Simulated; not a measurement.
# InP: a shear that moves c along a

A series on InP: a shear that moves c along a, +0 to +12 %; the cell is held and the atoms relax. Wanted: energy, stress and any gap along the series.

Method: DFT PBE, scalar-relativistic, plane waves, PAW.

**The experiment to reproduce.**

A printed reference work, data compilation reports, for a bulk crystal of InP at 291.15 K: lattice constant a 5.86875 Å.

The runs below are set against these values where they give the same quantity.

### Step 1. Starting point

It takes space group F-43m (No. 216, cubic). The conventional cell has a = 5.904 Å, b = 5.904 Å, c = 5.904 Å, α = 90.00°, β = 90.00°, γ = 90.00°. Around In (site symmetry -43m) lie 4 P at 2.56 Å. P (site symmetry -43m) is surrounded by 4 In at 2.56 Å.

Coordinates:

```xyz
2
Lattice="0.0000 2.9520 2.9520 2.9520 0.0000 2.9520 2.9520 2.9520 0.0000" Properties=species:S:1:pos:R:3 pbc="T T T"
In    0.0000    0.0000    0.0000
P     1.4760    1.4760    1.4760
```

The structure comes from the Materials Project (structure only).

### Step 2. A first look at the start

Contents of input.yaml:

```yaml
crystal:
  lattice:
    - [0.0, 2.9519763857, 2.9519763857]
    - [2.9519763857, 0.0, 2.9519763857]
    - [2.9519763857, 2.9519763857, 0.0]
  atoms:
    - { symbol: In, position: [0.0, 0.0, 0.0] }
    - { symbol: P, position: [0.25, 0.25, 0.25] }
basis:
  ecutwfc: 420
kpoints:
  mp_grid: { grid: [6, 6, 6] }
hamiltonian:
  xc: pbe
scf:
  occupations: { method: gaussian, width: 0.1 }
output:
  forces: true
  stress: true
  eigenvalues: true
```

Command:

```console
dft run input.yaml --threads 1 --pin off --max-ram 2560MiB --backend cpu --events-out ev --progress --plain --runs-dir out
```

What it wrote, cut to the lines that bear on the results:

```text
[...]
SCF converged after 6 iterations
Free energy (F): -6353.988020 eV
[...]
E sigma→0 (E₀):  -6353.988020 eV
Entropy (-TS):   -0.000000 eV (-0.000 meV/atom)
Fermi energy:    7.033139 eV
[...]
--- Forces (eV/Å), atoms counted from 1 ---
  atom   1  In     0.00000000    -0.00000000    -0.00000000
  atom   2  P     -0.00000000    -0.00000000     0.00000000
[...]
--- Stress (GPa, compression-positive) ---
        1.771934       0.000000      -0.000000
        0.000000       1.771934       0.000000
       -0.000000       0.000000       1.771934
  P = ⅓ Tr σ = 1.7719 GPa (17.719 kbar)
--- Band table (eV; the first three rows and the last of 16) ---
  k-point 0: bands = ["-7.4244", "-7.4244", "-7.4244", "-7.2832", "-7.2832", "-4.6422", "6.7275", "6.7275", "6.7275", "7.3211", "10.8124", "10.8124", "10.8124"]
[...]
```

Run time: 0.72 s. Hardware: 1 thread of Intel Xeon 6975P-C (Granite Rapids), shared host; peak memory 0.33 GiB.

Read-out: pressure 1.8 GPa, largest force 0.00 eV/Å, gap on this mesh 0.59 eV. By this gap the next run takes a mesh of 10×10×10 and a smearing of 0.02 eV.

### Step 3. Relaxing cell and atoms

Changes to input.yaml since step 2:

```diff
@@ -11,3 +11,3 @@
 kpoints:
-  mp_grid: { grid: [6, 6, 6] }
+  mp_grid: { grid: [10, 10, 10] }
 hamiltonian:
@@ -15,3 +15,3 @@
 scf:
-  occupations: { method: gaussian, width: 0.1 }
+  occupations: { method: gaussian, width: 0.02 }
 output:
@@ -20 +20,6 @@
   eigenvalues: true
+relax:
+  adjacent_minimum: "off"
+  f_tol: 0.005
+  max_steps: 80
+  cell: { stress_tol: 0.05 }
```

Command:

```console
dft run input.yaml --threads 1 --pin off --max-ram 2560MiB --backend cpu --events-out ev --progress --plain --runs-dir out
```

What it wrote:

```text
Warning: RAYON_NUM_THREADS=1 ignored (pool sized by the plan → 1); use --threads N
Engine: dft, x86_64-unknown-linux-gnu
Pseudopotentials: kind: paw
Pseudopotential: In, paw, valence charge 13, recommended cutoff 420 eV (normal), In.paw
Pseudopotential: P, paw, valence charge 5, recommended cutoff 420 eV (normal), P.paw
Functional definition: PBE
  parameter kappa = 0.804
  parameter beta = 0.06672455060314922
  exchange = pbe_x(kappa = kappa, mu = beta*pi^2/3)
  correlation = pbe_c(beta = beta)
Crystal: 2 atoms, lattice volume = 51.448 Å³
Basis set: ecut = 420 eV, 965 PW (Γ), exchange–correlation on 60×60×60 points (8 copies of the dense FFT grid, shifted against one another)
Bands: 13, of which v1, the nominal top of the filled ones, is band 9 counted from 1 (8 counted from 0)
Symmetry: 24 space group operations
Space group: F-43m (ITA 216), of the structure as read, at distance tolerance 3.7e-5 Å
k-points: 47 of 1000 (time reversal used)
Non-local potential: In, projectors of the file, l = 0: 2, l = 1: 2, l = 2: 2, l = 3: 2
Non-local potential: P, projectors of the file, l = 0: 2, l = 1: 2, l = 2: 2
PAW form: soft (Blöchl's): semilocal exchange-correlation on the pseudo side does not see the compensation charge
PAW one-centre angular grid: In, 590 points (default); XC on 64 Gauss nodes
PAW one-centre angular grid: P, 110 points (default); XC on 64 Gauss nodes
Initial density: superposition of atomic densities (neutral atoms: chi_scale 0, normalization atom), corrected by the library's trained network
Initial wavefunctions: pseudopotential atomic-orbital guess
Functional: x = pbe(κ = 0.804, μ = 0.2195149727645171), c = pbe(β = 0.06672455060314922)
SCF iter   1: F=—  HF=-6354.002752 eV  |F-HF|=—  |Δ(HF+E_count)|=         —  Δρ=1.99e-3  dr2=4.41e-3  ethr=1.77e-3  ⟨swp⟩=6.6  Hψ=4222  notcnv=0
preconditioner: auto → none  [insulator: Δε(μ)=0.582 eV  Ē_g=14.657 eV  σ=0.020 eV  W_gap=1.00  n_scr=14 (ndim 8)  ℏωp=22.0 eV  f_vac=0.023  D(μ)=0.00/eV (n_scr^D=0)  ε∞_Penn≈3.2]
SCF iter   2: F=—  HF=-6354.000568 eV  |F-HF|=—  |Δ(HF+E_count)|=   2.18e-3  Δρ=1.21e-3  dr2=7.56e-4  ethr=2.45e-5  ⟨swp⟩=3.0  Hψ=1756  notcnv=0
SCF iter   3: F=—  HF=-6354.000368 eV  |F-HF|=—  |Δ(HF+E_count)|=   2.00e-4  Δρ=3.65e-4  dr2=7.02e-5  ethr=4.20e-6  ⟨swp⟩=2.0  Hψ=1058  notcnv=0
SCF iter   4: F=—  HF=-6354.000416 eV  |F-HF|=—  |Δ(HF+E_count)|=   4.81e-5  Δρ=1.15e-4  dr2=5.37e-6  ethr=3.90e-7  ⟨swp⟩=2.0  Hψ=1038  notcnv=0
SCF iter   5: F=—  HF=-6354.000419 eV  |F-HF|=—  |Δ(HF+E_count)|=   3.07e-6  Δρ=7.17e-5  dr2=2.42e-6  ethr=2.98e-8  ⟨swp⟩=2.0  Hψ=1034  notcnv=0
SCF iter   6: F=-6354.000418 eV  HF=-6354.000418 eV  |F-HF|=1.66e-8  |Δ(HF+E_count)|=   6.34e-7  Δρ=8.69e-6  dr2=3.33e-8  ethr=5.56e-10  ⟨swp⟩=5.0  Hψ=3497  notcnv=0
SCF 1 converged in 6 iterations: F = -6354.000418 eV  dr2 = 3.33e-8
relax step   1: F+E_penalty+E_count = -6354.00041816 eV  Δ(F+E_penalty+E_count) = +0.000e0 eV  max|allowed force component| = 2.591e-16 eV/Å  Δτ_max = 0.0000 Å  P = +1.783 GPa  Ω = 51.448 Å³  (6 SCF iters, dr2 threshold 1.00e-7 eV, accepted)
[... 13 lines left out ...]
relax step   2: F+E_penalty+E_count = -6354.00780385 eV  Δ(F+E_penalty+E_count) = -7.386e-3 eV  max|allowed force component| = 4.395e-17 eV/Å  Δτ_max = 0.0000 Å  P = -0.238 GPa  Ω = 53.125 Å³  energy of the carried Pulay correction = -3.804e-4 eV  (6 SCF iters, dr2 threshold 2.00e-7 eV, accepted)
[... 20 lines left out ...]
relax step   4: F+E_penalty+E_count = -6354.00834333 eV  Δ(F+E_penalty+E_count) = -3.352e-4 eV  max|allowed force component| = 4.279e-17 eV/Å  Δτ_max = 0.0000 Å  P = -0.011 GPa  Ω = 52.922 Å³  stress off target by 1.13e-2 GPa  SCF on the basis re-selected at this cell (its energy is not comparable with the rows above)  (6 SCF iters)
[... 1 line left out ...]
SCF converged after 6 iterations
Free energy (F): -6354.008343 eV
Harris-Foulkes:  -6354.008343 eV  (|F-HF|=2.73e-12)
Internal energy: -6354.008343 eV  (E = F + TS)
E sigma→0 (E₀):  -6354.008343 eV
Fermi energy:    6.596989 eV
--- Per-component energies (eV) ---
  E_band       = -61.217365
  E_kinetic    = 312.188963
  E_local      = -1428.381754  (includes V_loc(G=0)·N_el)
  E_nonlocal   = 401.288873
  E_hartree    = 562.496537
  E_xc         = -275.998703
  E_vxc        = -159.060490  (∫ρ·V_xc dr)
  E_paw        = -4725.128173  (= ΣΔE_a)
  E_vpaw       = -312.246020  (= ΣTr[D̂ρ^β])
  E_aug_tail   = 0.000028  (compensation charges beyond the density's cutoff)
  E_ewald      = -1200.474114
  E_smearing   = -0.000000  (= −TS)
  E_closure    = 0.000000  (closes the sum)
  Σ components = -6354.008343   (vs F -6354.008343, Δ=0.00e0)
--- Forces (eV/Å), atoms counted from 1 ---
  atom   1  In     0.00000000     0.00000000    -0.00000000
  atom   2  P     -0.00000000    -0.00000000     0.00000000
  max |Σ_I F_I| component: 3.47e-17 eV/Å
--- Stress (GPa, compression-positive) ---
       -0.011257      -0.000000      -0.000000
       -0.000000      -0.011257       0.000000
        0.000000       0.000000      -0.011257
  P = ⅓ Tr σ = -0.0113 GPa (-0.113 kbar)
--- Band table (eV; the first three rows and the last of 47) ---
  k-point 0: bands = ["-7.7187", "-7.7187", "-7.7187", "-7.5900", "-7.5900", "-4.8096", "6.3757", "6.3757", "6.3757", "6.8173", "10.4629", "10.4629", "10.4629"]
  k-point 1: bands = ["-7.7286", "-7.7145", "-7.7145", "-7.5900", "-7.5900", "-4.7037", "5.1888", "6.2621", "6.2621", "7.6720", "10.5065", "10.6378", "10.6378"]
  k-point 2: bands = ["-7.7538", "-7.7045", "-7.7045", "-7.5890", "-7.5890", "-4.3998", "3.7318", "6.0023", "6.0023", "8.0480", "10.9930", "10.9930", "11.0553"]
  k-point 46: bands = ["-7.8485", "-7.6643", "-7.6373", "-7.6095", "-7.5748", "-2.5915", "0.9631", "3.6805", "3.7281", "10.1657", "10.2618", "12.3904", "12.9077"]
--- Relaxed structure (3 steps of the walk, 3 accepted, 1 SCFs on fresh bases) ---
  F+E_penalty+E_count = -6354.00834333 eV   max|allowed force component| = 4.279e-17 eV/Å   (the final SCF, on the basis selected at the relaxed cell)
  cell:  # Å, volume = 52.9215 Å³
    - [-2.4203017156254057e-34, 2.979894018584035, 2.979894018584035]
    - [2.979894018584035, 6.522076202106355e-33, 2.979894018584035]
    - [2.979894018584035, 2.979894018584035, 8.9232702726084e-33]
  atoms:
    - { symbol: In, position: [-1.8454665622912923e-33, 1.5172174922906684e-33, 1.9188638698690714e-33] }
    - { symbol: P, position: [0.25, 0.25, 0.25] }
```

It took 12 s on 1 thread of Intel Xeon 6975P-C (Granite Rapids), shared host; peak memory 0.39 GiB.

Relaxation path:

```
step  energy from step 1 (eV/cell)  largest force component (eV/Å)  pressure (GPa)  volume (Å³)
   1                        0.0000                          0.0000            1.78        51.45
   2                       -0.0074                          0.0000           -0.24        53.12
   3                       -0.0076                          0.0000           -0.01        52.92
   4                       -0.0079                          0.0000           -0.01        52.92
```

Step 1 is the start. Step 4 repeats the geometry before it on a plane-wave basis chosen anew for that cell, so its energy need not be comparable with the rows above.

Lengths and angles in the start's conventional setting:

|  | before | after | change |
| --- | --- | --- | --- |
| a (Å) | 5.904 | 5.960 | +0.9 % |
| b (Å) | 5.904 | 5.960 | +0.9 % |
| c (Å) | 5.904 | 5.960 | +0.9 % |
| volume (Å³/atom) | 25.72 | 26.46 | +2.9 % |
| shortest distance (Å) | 2.556 | 2.581 | +0.9 % |
| space group (0.01 Å) | F-43m | F-43m | same |

Forces and stress were held to the start's 24 operations: a distortion of lower symmetry was not tested.

### Step 4. The unstrained reference

Contents of input.yaml:

```yaml
crystal:
  lattice:
    - [2.9798940186, 2.9798940186, 0.0]
    - [-2.9798940186, 2.9798940186, 0.0]
    - [0.0, 0.0, 5.9597880372]
  atoms:
    - { symbol: In, position: [0.0, 0.0, 0.0] }
    - { symbol: In, position: [0.5, 0.5, 0.5] }
    - { symbol: P, position: [0.5, 0.0, 0.75] }
    - { symbol: P, position: [0.0, 0.5, 0.25] }
basis:
  ecutwfc: 420
kpoints:
  mp_grid: { grid: [8, 8, 6] }
hamiltonian:
  xc: pbe
scf:
  occupations: { method: gaussian, width: 0.02 }
output:
  forces: true
  stress: true
  eigenvalues: true
```

Command:

```console
dft run input.yaml --threads 1 --pin off --max-ram 2560MiB --backend cpu --events-out ev --progress --plain --runs-dir out
```

What it wrote, cut to the lines that bear on the results:

```text
Warning: RAYON_NUM_THREADS=1 ignored (pool sized by the plan → 1); use --threads N
[...]
[... 4 set-up lines as earlier in the session ...]
[...]
Crystal: 4 atoms, lattice volume = 105.843 Å³
[...]
  atom   1  In    -0.00000000    -0.00000000     0.00000000
  atom   2  In     0.00000000    -0.00000000    -0.00000000
  atom   3  P     -0.00000000     0.00000000    -0.00000000
  atom   4  P     -0.00000000     0.00000000    -0.00000000
[...]
--- Stress (GPa, compression-positive) ---
       -0.007428       0.000000       0.000000
       -0.000000      -0.007428       0.000000
       -0.000000      -0.000000      -0.024664
  P = ⅓ Tr σ = -0.0132 GPa (-0.132 kbar)
--- Band table (eV; the first three rows and the last of 60) ---
[... band rows left out ...]
[...]
```

It took 6.4 s on 1 thread of Intel Xeon 6975P-C (Granite Rapids), shared host; peak memory 0.41 GiB.

### Step 5. Variant: occupations.method cold, occupations.width 0.005, ecutwfc left out

Changes to input.yaml since step 4:

```diff
@@ -10,4 +10,2 @@
     - { symbol: P, position: [0.0, 0.5, 0.25] }
-basis:
-  ecutwfc: 420
 kpoints:
@@ -17,6 +15,6 @@
 scf:
-  occupations: { method: gaussian, width: 0.02 }
+  occupations: { method: cold, width: 0.005 }
 output:
   forces: true
+  eigenvalues: true
   stress: true
-  eigenvalues: true
```

Command:

```console
dft run input.yaml --threads 1 --pin off --max-ram 2560MiB --backend cpu --events-out ev --progress --plain --runs-dir out
```

What it wrote, cut to the lines that bear on the results:

```text
Warning: RAYON_NUM_THREADS=1 ignored (pool sized by the plan → 1); use --threads N
[...]
[... 4 set-up lines as earlier in the session ...]
[...]
Crystal: 4 atoms, lattice volume = 105.843 Å³
[...]
  atom   1  In    -0.00000000    -0.00000000    -0.00000000
  atom   2  In    -0.00000000    -0.00000000    -0.00000000
  atom   3  P      0.00000000    -0.00000000     0.00000000
  atom   4  P      0.00000000    -0.00000000     0.00000000
[...]
--- Stress (GPa, compression-positive) ---
       -0.007429      -0.000000       0.000000
       -0.000000      -0.007429       0.000000
       -0.000000       0.000000      -0.024666
  P = ⅓ Tr σ = -0.0132 GPa (-0.132 kbar)
--- Band table (eV; the first three rows and the last of 60) ---
[... band rows left out ...]
[...]
```

Run time: 7.4 s. Hardware: 1 thread of Intel Xeon 6975P-C (Granite Rapids), shared host; peak memory 0.41 GiB.

```
    run     ending       energy change  pressure (GPa)  gap (eV)  force (eV/Å)  cycles   time
 step 4  converged                   0             0.0      0.44          0.00       6  6.4 s
variant  converged  0.0 meV/atom (σ→0)             0.0      0.44          0.00       6  7.4 s
```

The changed input (smearing) leaves the energy the same to the digits printed.

This 4-atom setting of the relaxed crystal is the reference for all strained cells.

### Step 6. The gap over the whole zone

Changes to input.yaml since step 4:

```diff
@@ -14,2 +14,3 @@
   mp_grid: { grid: [8, 8, 6] }
+  band_path: { path: [VBM, CBM], npoints: 2 }
 hamiltonian:
@@ -22 +23,7 @@
   eigenvalues: true
+checkpoint:
+  read: start.run
+  write: ck
+  compress: false
+  write_wavefunctions: false
+  write_every: 100000
```

Command:

```console
dft run input.yaml --threads 1 --pin off --max-ram 2560MiB --backend cpu --events-out ev --progress --plain --runs-dir out
```

What it wrote, cut to the lines that bear on the results:

```text
[...]
SCF converged after 3 iterations
Free energy (F): -12708.015972 eV
[...]
E sigma→0 (E₀):  -12708.015972 eV
Fermi energy:    6.597181 eV
[...]
--- Forces (eV/Å), atoms counted from 1 ---
  atom   1  In     0.00000000     0.00000000    -0.00000000
  atom   2  In     0.00000000    -0.00000000     0.00000000
  atom   3  P     -0.00000000     0.00000000    -0.00000000
  atom   4  P     -0.00000000     0.00000000    -0.00000000
[...]
--- Stress (GPa, compression-positive) ---
       -0.007313       0.000000       0.000000
       -0.000000      -0.007313       0.000000
        0.000000       0.000000      -0.024549
  P = ⅓ Tr σ = -0.0131 GPa (-0.131 kbar)
--- Band table (eV; the first three rows and the last of 60) ---
[... band rows left out ...]
[...]
```

It took 14 s on 1 thread of Intel Xeon 6975P-C (Granite Rapids), shared host; peak memory 0.41 GiB.

start.run is the saved state of the run that this one goes on from.

bands.tsv puts the valence top at k = (0.000, 0.000, 0.000) and the conduction bottom at (0.000, 0.000, 0.000) (fractions of the reciprocal vectors), 0.442 eV apart.

### Step 7. The cell strained by +2.0 %

Changes to input.yaml since step 6:

```diff
@@ -4,3 +4,3 @@
     - [-2.9798940186, 2.9798940186, 0.0]
-    - [0.0, 0.0, 5.9597880372]
+    - [0.0842841307, 0.0842841307, 5.9597880372]
   atoms:
@@ -14,3 +14,2 @@
   mp_grid: { grid: [8, 8, 6] }
-  band_path: { path: [VBM, CBM], npoints: 2 }
 hamiltonian:
@@ -23,7 +22,5 @@
   eigenvalues: true
-checkpoint:
-  read: start.run
-  write: ck
-  compress: false
-  write_wavefunctions: false
-  write_every: 100000
+relax:
+  adjacent_minimum: "off"
+  f_tol: 0.008
+  max_steps: 40
```

Command:

```console
dft run input.yaml --threads 1 --pin off --max-ram 2560MiB --backend cpu --events-out ev --progress --plain --runs-dir out
```

What it wrote, cut to the lines that bear on the results:

```text
Warning: output.stress: scf.convergence.dr2_threshold = 6.4e-8 eV (the default of a walk held to its f_tol) is looser than the 4e-10 eV advised for a printed stress (1e-10 eV for each atom of the cell: 4). What an SCF threshold leaves in a stress goes as its square root, and in the free [...]
Warning: RAYON_NUM_THREADS=1 ignored (pool sized by the plan → 1); use --threads N
[...]
[... 3 set-up lines as earlier in the session ...]
[...]
       -0.014422      -0.015783      -0.585048
       -0.585048      -0.585048      -0.009568
  P = ⅓ Tr σ = -0.0137 GPa (-0.137 kbar)
--- Band table (eV; the first three rows and the last of 130) ---
[... band rows left out ...]
[...]
--- Relaxed structure (3 steps of the walk, 3 accepted, 0 SCFs on fresh bases) ---
  F+E_penalty+E_count = -12708.01050423 eV   max|allowed force component| = 3.476e-5 eV/Å
  atoms:
    - { symbol: In, position: [-0.0022375141796018784, 0.0, 4.595204616374546e-5] }
    - { symbol: In, position: [0.4977624858203981, 0.5000000000000001, 0.5000459520461638] }
    - { symbol: P, position: [0.5022375141796019, 0.0, 0.7499540479538362] }
    - { symbol: P, position: [0.0022375141796019196, 0.5, 0.24995404795383624] }
```

Wall time 37 s (1 thread of Intel Xeon 6975P-C (Granite Rapids), shared host); peak memory 0.56 GiB.

The steps of the relaxation:

```csv
step,energy from step 1 (eV/cell),largest force component (eV/Å)
1,0.0000,0.0967
2,-0.0025,0.0113
3,-0.0026,0.0000
```

Step 1 is the start.

### Step 8. Changing settings: preconditioner ldos

Contents of input.yaml:

```yaml
crystal:
  lattice:
    - [2.9798940186, 2.9798940186, 0.0]
    - [-2.9798940186, 2.9798940186, 0.0]
    - [0.0842841307, 0.0842841307, 5.9597880372]
  atoms:
    - { symbol: In, position: [-0.0022375142, 0.0, 4.5952e-05] }
    - { symbol: In, position: [0.4977624858, 0.5, 0.500045952] }
    - { symbol: P, position: [0.5022375142, 0.0, 0.749954048] }
    - { symbol: P, position: [0.0022375142, 0.5, 0.249954048] }
basis:
  ecutwfc: 420
kpoints:
  mp_grid: { grid: [8, 8, 6] }
hamiltonian:
  xc: pbe
scf:
  occupations: { method: gaussian, width: 0.02 }
  mixing: { preconditioner: ldos }
output:
  forces: true
  eigenvalues: true
  stress: true
```

Command:

```console
dft run input.yaml --threads 1 --pin off --max-ram 2560MiB --backend cpu --events-out ev --progress --plain --runs-dir out
```

What it wrote, cut to the lines that bear on the results:

```text
Warning: RAYON_NUM_THREADS=1 ignored (pool sized by the plan → 1); use --threads N
[...]
[... 4 set-up lines as earlier in the session ...]
[...]
Crystal: 4 atoms, lattice volume = 105.843 Å³
[...]
  atom   1  In    -0.00004773    -0.00004773    -0.00002760
  atom   2  In    -0.00004773    -0.00004773    -0.00002760
  atom   3  P      0.00003233     0.00003233     0.00002798
  atom   4  P      0.00003233     0.00003233     0.00002798
[...]
--- Stress (GPa, compression-positive) ---
       -0.015723      -0.014416      -0.584988
       -0.014416      -0.015723      -0.584988
       -0.584988      -0.584988      -0.009517
  P = ⅓ Tr σ = -0.0137 GPa (-0.137 kbar)
--- Band table (eV; the first three rows and the last of 130) ---
[... band rows left out ...]
[...]
```

Run time: 14 s. Hardware: 1 thread of Intel Xeon 6975P-C (Granite Rapids), shared host; peak memory 0.53 GiB.

```
    run     ending  energy change  pressure (GPa)  gap (eV)  force (eV/Å)  cycles  time
 step 7  converged              0             0.0      0.38          0.00       -  37 s
variant  converged   0.0 meV/atom             0.0      0.38          0.00       6  14 s
```

With the changed mixing the energy agrees within 0.5 meV/atom.

The cell is held at each strain. Atoms start from the nearest strain of the same sign that is done.

### Step 9. Band edges over the zone at +2.0 %

Contents of input.yaml:

```yaml
crystal:
  lattice:
    - [2.9798940186, 2.9798940186, 0.0]
    - [-2.9798940186, 2.9798940186, 0.0]
    - [0.0842841307, 0.0842841307, 5.9597880372]
  atoms:
    - { symbol: In, position: [-0.0022375142, 0.0, 4.5952e-05] }
    - { symbol: In, position: [0.4977624858, 0.5, 0.500045952] }
    - { symbol: P, position: [0.5022375142, 0.0, 0.749954048] }
    - { symbol: P, position: [0.0022375142, 0.5, 0.249954048] }
basis:
  ecutwfc: 420
kpoints:
  mp_grid: { grid: [8, 8, 6] }
  band_path: { path: [VBM, CBM], npoints: 2 }
hamiltonian:
  xc: pbe
scf:
  occupations: { method: gaussian, width: 0.02 }
output:
  forces: true
  stress: true
  eigenvalues: true
checkpoint:
  read: start.run
  write: ck
  compress: false
  write_wavefunctions: false
  write_every: 100000
```

Command:

```console
dft run input.yaml --threads 1 --pin off --max-ram 2560MiB --backend cpu --events-out ev --progress --plain --runs-dir out
```

What it wrote, cut to the lines that bear on the results:

```text
[...]
SCF converged after 3 iterations
Free energy (F): -12708.010504 eV
[...]
E sigma→0 (E₀):  -12708.010504 eV
Fermi energy:    6.622956 eV
[...]
--- Forces (eV/Å), atoms counted from 1 ---
  atom   1  In    -0.00004680    -0.00004680    -0.00002792
  atom   2  In    -0.00004680    -0.00004680    -0.00002792
  atom   3  P      0.00004087     0.00004087     0.00002628
  atom   4  P      0.00004087     0.00004087     0.00002628
[...]
--- Stress (GPa, compression-positive) ---
       -0.015788      -0.014417      -0.585027
       -0.014417      -0.015788      -0.585027
       -0.585027      -0.585027      -0.009577
  P = ⅓ Tr σ = -0.0137 GPa (-0.137 kbar)
--- Band table (eV; the first three rows and the last of 130) ---
[... band rows left out ...]
[...]
```

It took 29 s on 1 thread of Intel Xeon 6975P-C (Granite Rapids), shared host; peak memory 0.53 GiB.

Valence top (0.000, 0.000, 0.000), conduction bottom (0.000, 0.000, 0.000) in fractional k; the gap is 0.380 eV.

[end of part 1 of 3]
